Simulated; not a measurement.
# Zr2BN: what symmetry allows forces and stress to be

```yaml
crystal:
  lattice:
    - [1.73292, 0.94096, 5.72421]
    - [-1.59834, 0.92281, 5.68682]
    - [0.05158, -1.97121, 5.72420]
  atoms:
    - { symbol: Zr, position: [0.29077, 0.18208, 0.29077] }
    - { symbol: Zr, position: [0.70923, 0.81792, 0.70923] }
    - { symbol: B, position: [0.50000, 0.50000, 0.50000] }
    - { symbol: N, position: [0.00000, 0.00000, 0.00000] }
```

These are results of DFT PBE, scalar-relativistic, plane waves, PAW, not measurements.

Plane waves to 420 eV, a k mesh through Γ of 15×15×15 on the computed 4-atom cell and Gaussian smearing (0.10 eV); no spin polarisation.

This distorted cell has space group C2/m, with 4 operations.

**Question.** Without a calculation: in which directions can each atom feel a force?

**Answer.** A force must be left unchanged by every operation that keeps its atom in place, so it lies in the space that those operations leave fixed. Atoms that the group maps onto each other feel forces of one size.
| atom | site symmetry | operations at the site | equivalent to atom | allowed force (Cartesian) |
| --- | --- | --- | --- | --- |
| Zr1 | m | 2 | 1 | in the plane normal to (0.50, 0.87, 0.00) |
| Zr2 | m | 2 | 1 | in the plane normal to (0.50, 0.87, 0.00) |
| B3 | 2/m | 4 | 3 | none |
| N4 | 2/m | 4 | 4 | none |

That leaves 2 independent force components of 12. A relaxation in this cell that keeps the symmetry moves the atoms in these directions alone.

**Question.** And the stress tensor?

**Answer.** It must be invariant under the point group, which leaves 4 independent components. Linear relations between components hold in this frame.

**Question.** Do the computed values obey this?

**Answer.** Yes. Forces (eV/Å):
```
Zr1 -1.769  1.021 -0.249
Zr2  1.769 -1.021  0.249
B3   0.000  0.000  0.000
N4   0.000  0.000  0.000
```

Stress (GPa, compression positive, xx yy zz yz xz xy): 2.27 -6.28 -3.22 3.82 -6.61 -7.41. The program imposes the same operations on density, forces and stress, so this confirms the analysis and is no independent test of the calculation.

Cost: the PBE single point behind this (4 atoms in its input) needed 27 s of wall time on one thread (processor not recorded). The command was `dft run input.yaml --threads 1 --pin off --max-ram 1331MiB --backend cpu --events-out ev --progress --plain --runs-dir out`. The program was a development build.
